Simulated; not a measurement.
**LaBi: the effect of target pressure**

LaBi:

```
Bi La
1.0
     0.00000    3.28250    3.28250
     3.28250    0.00000    3.28250
     3.28250    3.28250    0.00000
Bi La
1 1
Direct
  0.50000 0.50000 0.50000
  0.00000 0.00000 0.00000
```

Alike in all runs:

- Program: an electronic-structure code
- Task: relaxation of cell and atoms
- Functional: PBE
- Potentials or basis: built-in PAW
- Cutoff: 420 eV (not typed: the program's choice for these potentials)
- k mesh: 7 × 7 × 7
- Occupations: fermi-dirac, width 0.05 eV
- Spin: no spin polarisation

Each run relaxes the cell or the atoms first.

```csv
target pressure,relaxed volume (Å³/atom)
0 GPa,36.94
2 GPa,35.54
5 GPa,?
10 GPa,31.73
20 GPa,28.77
30 GPa,26.77
```

Question: What does the run with target pressure 5 GPa give?

Answer: Relaxed volume 33.86 Å³/atom.

Worked out: In Murnaghan's law V^(-B') rises as a straight line in P. The other rows fit best with B' = 3.6, V0 = 36.93 Å³/atom and B0 = 49 GPa, which gives 33.88 Å³/atom at 5 GPa, against the run's 33.86.

Caveats: the plane-wave basis is chosen anew once the cell has moved, so the energies of steps on either side of that aren't comparable; the volume moved by over 15 % (some runs).

Cost: 6 timed runs behind this (PBE cell relaxation; inputs of 2 atoms) took 4.2 to 5.8 s of wall time each (median 5.4 s), on 2 threads of Arm Neoverse V2. Launch command: `dft run input.yaml --threads 2 --pin off --max-ram 5632MiB --backend cpu --events-out ev --progress --plain --runs-dir out`. The hosts were shared, so the times are rough. The program was a development build.
